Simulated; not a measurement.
# LaSi2Ru2: a short molecular-dynamics run, part 2 of 2

A trajectory of LaSi2Ru2, a database structure with 5 atoms that was not relaxed first: 20 steps of 1 fs under a Nosé-Hoover thermostat at 100 K.

DFT PBE, plane waves, PAW, scalar-relativistic, no spin polarisation. The steps go on from the part before.

### 3 The log goes on

The COD entry's cell or inner coordinates are ideal or old and differ from later refinements, so a difference from it is no clean test against experiment.

Output, continued:

```text
SCF iter   1: F=—  HF=-19283.314675 eV  |F-HF|=—  |Δ(HF+E_count)|=         —  Δρ=4.93e-6  dr2=2.74e-8  ethr=2.93e-10  ⟨swp⟩=1.5  Hψ=1235  notcnv=0
preconditioner: auto → Kerker (q_TF=auto, 2.473 Å⁻¹)  [metal: Δε(μ)=0.057 eV  Ē_g=7.122 eV  σ=0.100 eV  W_gap=0.14  n_scr=30 (ndim 8)  ℏωp=22.2 eV  f_vac=0.000  D(μ)=2.68/eV (n_scr^D=14)]
SCF iter   2: F=—  HF=-19283.314675 eV  |F-HF|=—  |Δ(HF+E_count)|=   4.88e-9  Δρ=3.09e-6  dr2=1.17e-8  ethr=5.37e-11  ⟨swp⟩=1.0  Hψ=1014  notcnv=0
SCF iter   3: F=-19283.314675 eV  HF=-19283.314675 eV  |F-HF|=3.64e-11  |Δ(HF+E_count)|=   3.24e-9  Δρ=4.04e-7  dr2=1.24e-10  ethr=9.80e-12  ⟨swp⟩=3.0  Hψ=3121  notcnv=0
SCF 8 converged in 3 iterations: F = -19283.314675 eV  dr2 = 1.24e-10
md step     7: t =     7.00 fs  T =   230.0 K  F+E_penalty+E_count = -19283.31467533 eV  E_kin = 0.118943 eV  conserved = -19283.19555739 eV  (3 SCF iters)
SCF iter   1: F=—  HF=-19283.327046 eV  |F-HF|=—  |Δ(HF+E_count)|=         —  Δρ=5.27e-6  dr2=2.38e-8  ethr=5.37e-10  ⟨swp⟩=1.2  Hψ=1229  notcnv=0
preconditioner: auto → Kerker (q_TF=auto, 2.473 Å⁻¹)  [metal: Δε(μ)=0.060 eV  Ē_g=7.126 eV  σ=0.100 eV  W_gap=0.15  n_scr=30 (ndim 8)  ℏωp=22.2 eV  f_vac=0.000  D(μ)=2.65/eV (n_scr^D=14)]
SCF iter   2: F=-19283.327046 eV  HF=-19283.327046 eV  |F-HF|=2.29e-10  |Δ(HF+E_count)|=   4.80e-9  Δρ=7.29e-7  dr2=5.35e-10  ethr=9.80e-12  ⟨swp⟩=4.0  Hψ=3431  notcnv=0
SCF 9 converged in 2 iterations: F = -19283.327046 eV  dr2 = 5.35e-10
md step     8: t =     8.00 fs  T =   253.7 K  F+E_penalty+E_count = -19283.32704554 eV  E_kin = 0.131182 eV  conserved = -19283.19556894 eV  (2 SCF iters)
SCF iter   1: F=—  HF=-19283.339553 eV  |F-HF|=—  |Δ(HF+E_count)|=         —  Δρ=4.47e-6  dr2=2.63e-8  ethr=4.66e-10  ⟨swp⟩=1.3  Hψ=1263  notcnv=0
preconditioner: auto → Kerker (q_TF=auto, 2.473 Å⁻¹)  [metal: Δε(μ)=0.055 eV  Ē_g=7.130 eV  σ=0.100 eV  W_gap=0.13  n_scr=30 (ndim 8)  ℏωp=22.2 eV  f_vac=0.000  D(μ)=2.62/eV (n_scr^D=14)]
SCF iter   2: F=-19283.339553 eV  HF=-19283.339553 eV  |F-HF|=6.22e-10  |Δ(HF+E_count)|=   8.32e-9  Δρ=1.22e-6  dr2=1.37e-9  ethr=9.80e-12  ⟨swp⟩=4.0  Hψ=3491  notcnv=0
SCF 10 converged in 2 iterations: F = -19283.339553 eV  dr2 = 1.37e-9
md step     9: t =     9.00 fs  T =   277.6 K  F+E_penalty+E_count = -19283.33955340 eV  E_kin = 0.143506 eV  conserved = -19283.19558031 eV  (2 SCF iters)
iter 1 solved again at ethr=1.59e-6 eV; its pass at ethr=3.10e-3 eV (dr2=8.13e-4 eV) is discarded
SCF iter   1: F=—  HF=-19283.352156 eV  |F-HF|=—  |Δ(HF+E_count)|=         —  Δρ=5.49e-4  dr2=8.30e-4  ethr=1.59e-6  ⟨swp⟩=1.2  Hψ=3679  notcnv=0
preconditioner: auto → Kerker (q_TF=auto, 2.473 Å⁻¹)  [metal: Δε(μ)=0.083 eV  Ē_g=7.137 eV  σ=0.100 eV  W_gap=0.20  n_scr=30 (ndim 8)  ℏωp=22.2 eV  f_vac=0.000  D(μ)=2.58/eV (n_scr^D=14)]
SCF iter   2: F=—  HF=-19283.352069 eV  |F-HF|=—  |Δ(HF+E_count)|=   8.73e-5  Δρ=2.65e-4  dr2=2.20e-4  ethr=1.59e-6  ⟨swp⟩=1.0  Hψ=806  notcnv=0
SCF iter   3: F=—  HF=-19283.352032 eV  |F-HF|=—  |Δ(HF+E_count)|=   3.67e-5  Δρ=4.98e-5  dr2=6.74e-6  ethr=4.31e-7  ⟨swp⟩=2.0  Hψ=1080  notcnv=0
SCF iter   4: F=—  HF=-19283.352015 eV  |F-HF|=—  |Δ(HF+E_count)|=   1.70e-5  Δρ=1.34e-5  dr2=2.83e-7  ethr=1.32e-8  ⟨swp⟩=2.0  Hψ=1148  notcnv=0
SCF iter   5: F=—  HF=-19283.352015 eV  |F-HF|=—  |Δ(HF+E_count)|=   3.18e-7  Δρ=3.64e-6  dr2=1.61e-8  ethr=5.54e-10  ⟨swp⟩=2.5  Hψ=1223  notcnv=0
SCF iter   6: F=-19283.352015 eV  HF=-19283.352015 eV  |F-HF|=2.47e-10  |Δ(HF+E_count)|=   2.25e-9  Δρ=8.43e-7  dr2=7.23e-10  ethr=9.80e-12  ⟨swp⟩=4.8  Hψ=2961  notcnv=0
SCF 11 converged in 6 iterations: F = -19283.352015 eV  dr2 = 7.23e-10
md step    10: t =    10.00 fs  T =   301.2 K  F+E_penalty+E_count = -19283.35201496 eV  E_kin = 0.155715 eV  conserved = -19283.19559124 eV  (6 SCF iters)
SCF iter   1: F=—  HF=-19283.364252 eV  |F-HF|=—  |Δ(HF+E_count)|=         —  Δρ=4.27e-6  dr2=1.76e-8  ethr=5.15e-10  ⟨swp⟩=1.9  Hψ=1349  notcnv=0
preconditioner: auto → Kerker (q_TF=auto, 2.473 Å⁻¹)  [metal: Δε(μ)=0.093 eV  Ē_g=7.139 eV  σ=0.100 eV  W_gap=0.22  n_scr=30 (ndim 8)  ℏωp=22.2 eV  f_vac=0.000  D(μ)=2.55/eV (n_scr^D=14)]
SCF iter   2: F=—  HF=-19283.364252 eV  |F-HF|=—  |Δ(HF+E_count)|=   1.98e-9  Δρ=2.61e-6  dr2=6.35e-9  ethr=3.46e-11  ⟨swp⟩=1.1  Hψ=1017  notcnv=0
SCF iter   3: F=-19283.364252 eV  HF=-19283.364252 eV  |F-HF|=1.09e-11  |Δ(HF+E_count)|=  7.35e-10  Δρ=4.37e-7  dr2=1.43e-10  ethr=9.80e-12  ⟨swp⟩=4.0  Hψ=2924  notcnv=0
SCF 12 converged in 3 iterations: F = -19283.364252 eV  dr2 = 1.43e-10
md step    11: t =    11.00 fs  T =   324.2 K  F+E_penalty+E_count = -19283.36425217 eV  E_kin = 0.167615 eV  conserved = -19283.19560165 eV  (3 SCF iters)
SCF iter   1: F=—  HF=-19283.376095 eV  |F-HF|=—  |Δ(HF+E_count)|=         —  Δρ=4.16e-6  dr2=2.63e-8  ethr=3.46e-10  ⟨swp⟩=1.8  Hψ=1313  notcnv=0
preconditioner: auto → Kerker (q_TF=auto, 2.473 Å⁻¹)  [metal: Δε(μ)=0.109 eV  Ē_g=7.145 eV  σ=0.100 eV  W_gap=0.26  n_scr=30 (ndim 8)  ℏωp=22.2 eV  f_vac=0.000  D(μ)=2.51/eV (n_scr^D=14)]
SCF iter   2: F=-19283.376095 eV  HF=-19283.376095 eV  |F-HF|=8.77e-10  |Δ(HF+E_count)|=   3.22e-9  Δρ=1.58e-6  dr2=1.87e-9  ethr=9.80e-12  ⟨swp⟩=3.9  Hψ=3289  notcnv=0
SCF 13 converged in 2 iterations: F = -19283.376095 eV  dr2 = 1.87e-9
md step    12: t =    12.00 fs  T =   346.2 K  F+E_penalty+E_count = -19283.37609517 eV  E_kin = 0.179020 eV  conserved = -19283.19561156 eV  (2 SCF iters)
SCF iter   1: F=—  HF=-19283.387384 eV  |F-HF|=—  |Δ(HF+E_count)|=         —  Δρ=6.70e-6  dr2=3.83e-8  ethr=5.16e-10  ⟨swp⟩=1.7  Hψ=1273  notcnv=0
preconditioner: auto → Kerker (q_TF=auto, 2.473 Å⁻¹)  [metal: Δε(μ)=0.107 eV  Ē_g=7.150 eV  σ=0.100 eV  W_gap=0.25  n_scr=30 (ndim 8)  ℏωp=22.2 eV  f_vac=0.000  D(μ)=2.47/eV (n_scr^D=14)]
SCF iter   2: F=—  HF=-19283.387384 eV  |F-HF|=—  |Δ(HF+E_count)|=   7.00e-9  Δρ=3.62e-6  dr2=1.22e-8  ethr=7.51e-11  ⟨swp⟩=1.0  Hψ=1014  notcnv=0
SCF iter   3: F=-19283.387384 eV  HF=-19283.387384 eV  |F-HF|=1.24e-10  |Δ(HF+E_count)|=   2.16e-9  Δρ=5.01e-7  dr2=2.74e-10  ethr=9.80e-12  ⟨swp⟩=4.2  Hψ=2937  notcnv=0
SCF 14 converged in 3 iterations: F = -19283.387384 eV  dr2 = 2.74e-10
md step    13: t =    13.00 fs  T =   367.0 K  F+E_penalty+E_count = -19283.38738421 eV  E_kin = 0.189753 eV  conserved = -19283.19562083 eV  (3 SCF iters)
SCF iter   1: F=—  HF=-19283.397971 eV  |F-HF|=—  |Δ(HF+E_count)|=         —  Δρ=4.25e-6  dr2=1.87e-8  ethr=7.51e-10  ⟨swp⟩=1.5  Hψ=1235  notcnv=0
preconditioner: auto → Kerker (q_TF=auto, 2.473 Å⁻¹)  [metal: Δε(μ)=0.102 eV  Ē_g=7.156 eV  σ=0.100 eV  W_gap=0.24  n_scr=30 (ndim 8)  ℏωp=22.2 eV  f_vac=0.000  D(μ)=2.43/eV (n_scr^D=14)]
SCF iter   2: F=-19283.397971 eV  HF=-19283.397971 eV  |F-HF|=3.60e-10  |Δ(HF+E_count)|=  8.00e-10  Δρ=1.20e-6  dr2=1.06e-9  ethr=9.80e-12  ⟨swp⟩=3.7  Hψ=3443  notcnv=0
SCF 15 converged in 2 iterations: F = -19283.397971 eV  dr2 = 1.06e-9
md step    14: t =    14.00 fs  T =   386.1 K  F+E_penalty+E_count = -19283.39797129 eV  E_kin = 0.199650 eV  conserved = -19283.19562931 eV  (2 SCF iters)
SCF iter   1: F=—  HF=-19283.407722 eV  |F-HF|=—  |Δ(HF+E_count)|=         —  Δρ=6.37e-6  dr2=2.77e-8  ethr=3.67e-10  ⟨swp⟩=1.6  Hψ=1238  notcnv=0
preconditioner: auto → Kerker (q_TF=auto, 2.473 Å⁻¹)  [metal: Δε(μ)=0.095 eV  Ē_g=7.163 eV  σ=0.100 eV  W_gap=0.22  n_scr=30 (ndim 8)  ℏωp=22.2 eV  f_vac=0.000  D(μ)=2.39/eV (n_scr^D=14)]
SCF iter   2: F=-19283.407722 eV  HF=-19283.407722 eV  |F-HF|=1.27e-9  |Δ(HF+E_count)|=   6.16e-9  Δρ=2.22e-6  dr2=3.74e-9  ethr=9.80e-12  ⟨swp⟩=4.0  Hψ=3397  notcnv=0
SCF 16 converged in 2 iterations: F = -19283.407722 eV  dr2 = 3.74e-9
md step    15: t =    15.00 fs  T =   403.4 K  F+E_penalty+E_count = -19283.40772153 eV  E_kin = 0.208559 eV  conserved = -19283.19563701 eV  (2 SCF iters)
SCF iter   1: F=—  HF=-19283.416514 eV  |F-HF|=—  |Δ(HF+E_count)|=         —  Δρ=5.46e-6  dr2=3.02e-8  ethr=5.42e-10  ⟨swp⟩=1.6  Hψ=1237  notcnv=0
preconditioner: auto → Kerker (q_TF=auto, 2.473 Å⁻¹)  [metal: Δε(μ)=0.014 eV  Ē_g=7.171 eV  σ=0.100 eV  W_gap=0.04  n_scr=30 (ndim 8)  ℏωp=22.2 eV  f_vac=0.000  D(μ)=2.35/eV (n_scr^D=14)]
SCF iter   2: F=—  HF=-19283.416514 eV  |F-HF|=—  |Δ(HF+E_count)|=   4.17e-9  Δρ=2.64e-6  dr2=5.44e-9  ethr=5.92e-11  ⟨swp⟩=1.0  Hψ=1016  notcnv=0
SCF iter   3: F=-19283.416514 eV  HF=-19283.416514 eV  |F-HF|=6.18e-11  |Δ(HF+E_count)|=  8.59e-10  Δρ=5.07e-7  dr2=1.53e-10  ethr=9.80e-12  ⟨swp⟩=4.3  Hψ=2935  notcnv=0
SCF 17 converged in 3 iterations: F = -19283.416514 eV  dr2 = 1.53e-10
md step    16: t =    16.00 fs  T =   418.4 K  F+E_penalty+E_count = -19283.41651443 eV  E_kin = 0.216349 eV  conserved = -19283.19564391 eV  (3 SCF iters)
SCF iter   1: F=—  HF=-19283.424245 eV  |F-HF|=—  |Δ(HF+E_count)|=         —  Δρ=5.34e-6  dr2=2.36e-8  ethr=5.92e-10  ⟨swp⟩=1.7  Hψ=1243  notcnv=0
preconditioner: auto → Kerker (q_TF=auto, 2.473 Å⁻¹)  [metal: Δε(μ)=0.015 eV  Ē_g=7.178 eV  σ=0.100 eV  W_gap=0.04  n_scr=30 (ndim 8)  ℏωp=22.2 eV  f_vac=0.000  D(μ)=2.31/eV (n_scr^D=14)]
SCF iter   2: F=-19283.424245 eV  HF=-19283.424245 eV  |F-HF|=1.31e-10  |Δ(HF+E_count)|=   3.29e-9  Δρ=1.16e-6  dr2=7.00e-10  ethr=9.80e-12  ⟨swp⟩=4.0  Hψ=3474  notcnv=0
SCF 18 converged in 2 iterations: F = -19283.424245 eV  dr2 = 7.00e-10
md step    17: t =    17.00 fs  T =   431.1 K  F+E_penalty+E_count = -19283.42424512 eV  E_kin = 0.222902 eV  conserved = -19283.19564995 eV  (2 SCF iters)
SCF iter   1: F=—  HF=-19283.430826 eV  |F-HF|=—  |Δ(HF+E_count)|=         —  Δρ=7.16e-6  dr2=2.68e-8  ethr=4.63e-10  ⟨swp⟩=1.8  Hψ=1434  notcnv=0
preconditioner: auto → Kerker (q_TF=auto, 2.473 Å⁻¹)  [metal: Δε(μ)=0.102 eV  Ē_g=7.187 eV  σ=0.100 eV  W_gap=0.24  n_scr=30 (ndim 8)  ℏωp=22.2 eV  f_vac=0.000  D(μ)=2.27/eV (n_scr^D=14)]
SCF iter   2: F=-19283.430826 eV  HF=-19283.430826 eV  |F-HF|=5.13e-10  |Δ(HF+E_count)|=   6.71e-9  Δρ=1.76e-6  dr2=2.90e-9  ethr=9.80e-12  ⟨swp⟩=3.5  Hψ=3509  notcnv=0
SCF 19 converged in 2 iterations: F = -19283.430826 eV  dr2 = 2.90e-9
md step    18: t =    18.00 fs  T =   441.2 K  F+E_penalty+E_count = -19283.43082570 eV  E_kin = 0.228123 eV  conserved = -19283.19565501 eV  (2 SCF iters)
SCF iter   1: F=—  HF=-19283.436186 eV  |F-HF|=—  |Δ(HF+E_count)|=         —  Δρ=3.51e-6  dr2=1.25e-8  ethr=5.26e-10  ⟨swp⟩=1.8  Hψ=1247  notcnv=0
preconditioner: auto → Kerker (q_TF=auto, 2.473 Å⁻¹)  [metal: Δε(μ)=0.120 eV  Ē_g=7.194 eV  σ=0.100 eV  W_gap=0.28  n_scr=30 (ndim 8)  ℏωp=22.2 eV  f_vac=0.000  D(μ)=2.24/eV (n_scr^D=14)]
SCF iter   2: F=-19283.436186 eV  HF=-19283.436186 eV  |F-HF|=9.17e-10  |Δ(HF+E_count)|=  9.50e-10  Δρ=2.17e-6  dr2=4.24e-9  ethr=9.80e-12  ⟨swp⟩=3.8  Hψ=3257  notcnv=0
SCF 20 converged in 2 iterations: F = -19283.436186 eV  dr2 = 4.24e-9
md step    19: t =    19.00 fs  T =   448.6 K  F+E_penalty+E_count = -19283.43618649 eV  E_kin = 0.231940 eV  conserved = -19283.19565900 eV  (2 SCF iters)
iter 1 solved again at ethr=1.79e-6 eV; its pass at ethr=3.10e-3 eV (dr2=9.13e-4 eV) is discarded
SCF iter   1: F=—  HF=-19283.440418 eV  |F-HF|=—  |Δ(HF+E_count)|=         —  Δρ=6.25e-4  dr2=9.25e-4  ethr=1.79e-6  ⟨swp⟩=2.3  Hψ=4057  notcnv=0
preconditioner: auto → Kerker (q_TF=auto, 2.473 Å⁻¹)  [metal: Δε(μ)=0.139 eV  Ē_g=7.205 eV  σ=0.100 eV  W_gap=0.32  n_scr=30 (ndim 8)  ℏωp=22.2 eV  f_vac=0.000  D(μ)=2.21/eV (n_scr^D=14)]
SCF iter   2: F=—  HF=-19283.440323 eV  |F-HF|=—  |Δ(HF+E_count)|=   9.46e-5  Δρ=2.62e-4  dr2=1.78e-4  ethr=1.79e-6  ⟨swp⟩=1.1  Hψ=823  notcnv=0
SCF iter   3: F=—  HF=-19283.440287 eV  |F-HF|=—  |Δ(HF+E_count)|=   3.60e-5  Δρ=9.72e-5  dr2=3.14e-5  ethr=3.50e-7  ⟨swp⟩=1.7  Hψ=1002  notcnv=0
SCF iter   4: F=—  HF=-19283.440276 eV  |F-HF|=—  |Δ(HF+E_count)|=   1.08e-5  Δρ=3.08e-5  dr2=1.06e-6  ethr=6.15e-8  ⟨swp⟩=2.0  Hψ=1130  notcnv=0
SCF iter   5: F=—  HF=-19283.440277 eV  |F-HF|=—  |Δ(HF+E_count)|=   1.09e-6  Δρ=7.64e-6  dr2=4.54e-8  ethr=2.07e-9  ⟨swp⟩=2.0  Hψ=1458  notcnv=0
SCF iter   6: F=—  HF=-19283.440277 eV  |F-HF|=—  |Δ(HF+E_count)|=   5.46e-9  Δρ=2.10e-6  dr2=7.22e-9  ethr=9.80e-12  ⟨swp⟩=5.6  Hψ=3177  notcnv=0
SCF iter   7: F=-19283.440277 eV  HF=-19283.440277 eV  |F-HF|=7.64e-11  |Δ(HF+E_count)|=  7.71e-10  Δρ=3.99e-7  dr2=2.06e-10  ethr=9.80e-12  ⟨swp⟩=4.0  Hψ=2839  notcnv=0
SCF 21 converged in 7 iterations: F = -19283.440277 eV  dr2 = 2.06e-10
md step    20: t =    20.00 fs  T =   453.2 K  F+E_penalty+E_count = -19283.44027733 eV  E_kin = 0.234303 eV  conserved = -19283.19566185 eV  (7 SCF iters)
SCF converged after 7 iterations
Free energy (F): -19283.440277 eV
Harris-Foulkes:  -19283.440277 eV  (|F-HF|=7.64e-11)
Internal energy: -19283.365515 eV  (E = F + TS)
E sigma→0 (E₀):  -19283.402896 eV
Entropy (-TS):   -0.074762 eV (-14.952 meV/atom)
Fermi energy:    14.156410 eV
--- Per-component energies (eV) ---
  E_band       = -319.542415
  E_kinetic    = 1306.905872
  E_local      = -4612.388252  (includes V_loc(G=0)·N_el)
  E_nonlocal   = 834.202260
  E_hartree    = 1693.992194
  E_xc         = -632.958398
  E_vxc        = -722.317092  (∫ρ·V_xc dr)
  E_paw        = -13364.667980  (= ΣΔE_a)
  E_vpaw       = -513.928507  (= ΣTr[D̂ρ^β])
  E_aug_tail   = -0.000320  (compensation charges beyond the density's cutoff)
  E_ewald      = -4508.450890
  E_smearing   = -0.074762  (= −TS)
  E_closure    = 0.000000  (closes the sum)
  Σ components = -19283.440277   (vs F -19283.440277, Δ=0.00e0)
--- Forces (eV/Å), atoms counted from 1 ---
  atom   1  La     0.02750190    -0.09968709    -0.03038305
  atom   2  Ru     0.04527780     0.20545764     0.40567255
  atom   3  Ru    -0.04604770    -0.41399232     0.25545313
  atom   4  Si    -0.02453267    -0.30568446    -0.59260748
  atom   5  Si    -0.00219946     0.61390665    -0.03813514
  max |Σ_I F_I| component: 4.19e-7 eV/Å
--- MD trajectory: 20 steps, t = 0.0 → 20.0 fs ---
  final state: T = 453.2 K   F+E_penalty+E_count = -19283.44027733 eV   E_kin = 0.234303 eV
  conserved energy: peak-to-peak 1.733e-4 eV (3.466e-5 eV/atom) over 20.0 fs
```

It took 38 s on 2 threads of Intel Xeon Platinum 8488C (Sapphire Rapids), shared host; peak memory 0.48 GiB.

### 4 What the atoms did

The trajectory, every 2 steps (energies from step 0); msd is the mean square displacement from the start, the centre of mass held:

```csv
time (fs),T (K),potential energy change (meV/atom),conserved energy change (meV/atom),msd Si (Å²),msd Ru (Å²),msd La (Å²)
0.0,100,0.0,0.00,0.000,0.000,0.000
2.0,127,-2.8,0.00,0.000,0.000,0.000
4.0,164,-6.6,-0.01,0.000,0.000,0.000
6.0,207,-11.1,-0.01,0.001,0.000,0.000
8.0,254,-16.0,-0.02,0.002,0.000,0.000
10.0,301,-21.0,-0.02,0.003,0.000,0.000
12.0,346,-25.8,-0.02,0.004,0.000,0.000
14.0,386,-30.2,-0.03,0.007,0.000,0.000
16.0,418,-33.9,-0.03,0.009,0.000,0.000
18.0,441,-36.7,-0.03,0.013,0.000,0.000
20.0,453,-38.6,-0.03,0.017,0.000,0.000
```

time (fs), T (K) and a bar:
```
      0.0        100 
      1.0        112 #
      2.0        127 ##
      3.0        145 ####
      4.0        164 #####
      5.0        185 #######
      6.0        207 #########
      7.0        230 ###########
      8.0        254 #############
      9.0        278 ###############
     10.0        301 #################
     11.0        324 ###################
     12.0        346 #####################
     13.0        367 #######################
     14.0        386 ########################
     15.0        403 ##########################
     16.0        418 ###########################
     17.0        431 ############################
     18.0        441 #############################
     19.0        449 ##############################
     20.0        453 ##############################
```

### 5 Frames from the trajectory

Positions (Å) and forces (eV/Å):

```xyz
5
Lattice="0.000 4.273 0.000 4.273 0.000 0.000 2.136 2.136 -5.038" Properties=species:S:1:pos:R:3:forces:R:3 pbc="T T T" time_fs=2.0 T=127 dE=-0.0142
La    0.000    0.001    0.001    0.003   -0.014   -0.002
Ru    2.136    4.272   -2.522    0.039   -0.014    0.045
Ru    4.273    2.137   -2.520   -0.039   -0.003    0.028
Si    2.137    2.139   -1.261   -0.010   -0.040   -1.571
Si    4.273    4.266   -3.770    0.006    0.072    1.500
5
Lattice="0.000 4.273 0.000 4.273 0.000 0.000 2.136 2.136 -5.038" Properties=species:S:1:pos:R:3:forces:R:3 pbc="T T T" time_fs=5.0 T=185 dE=-0.0439
La   -0.001    0.003    0.002    0.008   -0.034   -0.005
Ru    2.136    4.270   -2.525    0.041    0.021    0.113
Ru    4.273    2.137   -2.520   -0.041   -0.069    0.071
Si    2.137    2.144   -1.267   -0.013   -0.089   -1.496
Si    4.273    4.257   -3.754    0.004    0.170    1.317
5
Lattice="0.000 4.273 0.000 4.273 0.000 0.000 2.136 2.136 -5.038" Properties=species:S:1:pos:R:3:forces:R:3 pbc="T T T" time_fs=8.0 T=254 dE=-0.0799
La   -0.001    0.005    0.004    0.013   -0.052   -0.009
Ru    2.136    4.269   -2.529    0.043    0.057    0.179
Ru    4.274    2.138   -2.521   -0.042   -0.138    0.115
Si    2.138    2.148   -1.277   -0.016   -0.137   -1.375
Si    4.273    4.248   -3.735    0.003    0.270    1.090
5
Lattice="0.000 4.273 0.000 4.273 0.000 0.000 2.136 2.136 -5.038" Properties=species:S:1:pos:R:3:forces:R:3 pbc="T T T" time_fs=10.0 T=301 dE=-0.1048
La   -0.002    0.006    0.005    0.016   -0.063   -0.011
Ru    2.137    4.268   -2.531    0.044    0.082    0.222
Ru    4.274    2.138   -2.522   -0.043   -0.187    0.144
Si    2.138    2.150   -1.287   -0.018   -0.169   -1.275
Si    4.273    4.242   -3.719    0.002    0.337    0.920
5
Lattice="0.000 4.273 0.000 4.273 0.000 0.000 2.136 2.136 -5.038" Properties=species:S:1:pos:R:3:forces:R:3 pbc="T T T" time_fs=12.0 T=346 dE=-0.1289
La   -0.002    0.007    0.006    0.019   -0.073   -0.014
Ru    2.137    4.267   -2.534    0.045    0.107    0.264
Ru    4.274    2.138   -2.522   -0.044   -0.236    0.171
Si    2.138    2.152   -1.298   -0.020   -0.201   -1.161
Si    4.273    4.237   -3.703    0.000    0.402    0.740
5
Lattice="0.000 4.273 0.000 4.273 0.000 0.000 2.136 2.136 -5.038" Properties=species:S:1:pos:R:3:forces:R:3 pbc="T T T" time_fs=15.0 T=403 dE=-0.1605
La   -0.002    0.008    0.007    0.022   -0.085   -0.019
Ru    2.137    4.265   -2.537    0.046    0.145    0.323
Ru    4.274    2.139   -2.523   -0.046   -0.308    0.209
Si    2.139    2.155   -1.318   -0.022   -0.245   -0.967
Si    4.273    4.230   -3.677   -0.001    0.493    0.454
5
Lattice="0.000 4.273 0.000 4.273 0.000 0.000 2.136 2.136 -5.038" Properties=species:S:1:pos:R:3:forces:R:3 pbc="T T T" time_fs=18.0 T=441 dE=-0.1836
La   -0.003    0.010    0.009    0.026   -0.095   -0.026
Ru    2.137    4.264   -2.540    0.046    0.182    0.375
Ru    4.275    2.138   -2.523   -0.046   -0.376    0.240
Si    2.139    2.157   -1.340   -0.024   -0.284   -0.749
Si    4.274    4.225   -3.649   -0.002    0.572    0.159
5
Lattice="0.000 4.273 0.000 4.273 0.000 0.000 2.136 2.136 -5.038" Properties=species:S:1:pos:R:3:forces:R:3 pbc="T T T" time_fs=20.0 T=453 dE=-0.1931
La   -0.003    0.011    0.009    0.028   -0.100   -0.030
Ru    2.137    4.263   -2.542    0.045    0.205    0.406
Ru    4.275    2.138   -2.523   -0.046   -0.414    0.255
Si    2.139    2.158   -1.356   -0.025   -0.306   -0.593
Si    4.274    4.223   -3.630   -0.002    0.614   -0.038
```

### 6 Results

What follows sums up all 2 parts.

```
                              quantity                            value
                                length                 20 steps of 1 fs
      temperature, first and last step                    100 and 453 K
              temperature, second half    mean 393 K, from 301 to 453 K
         potential energy, second half      -31 meV/atom from the start
largest change of the conserved energy                    0.03 meV/atom
 mean square displacement, second half  Si 0.009, Ru 0.000, La 0.000 Å²
```

What this shows: Against a set 100 K the second half averages 393 K, going from 301 to 453 K over that half; the potential energy of that half lies 31 meV/atom under the start, so the atoms have moved to lower-lying arrangements, and the energy set free heats the cell. The conserved energy strays from its start by at most 0.03 meV/atom, 0.1 % of the mean kinetic energy, so a step of 1 fs is short enough over this time. The farthest move is 0.16 Å, against a mean nearest distance of 2.5 Å at the start: no atom has changed site so far. A run of 20 fs with 5 atoms shows the motion but fixes no equilibrium value.
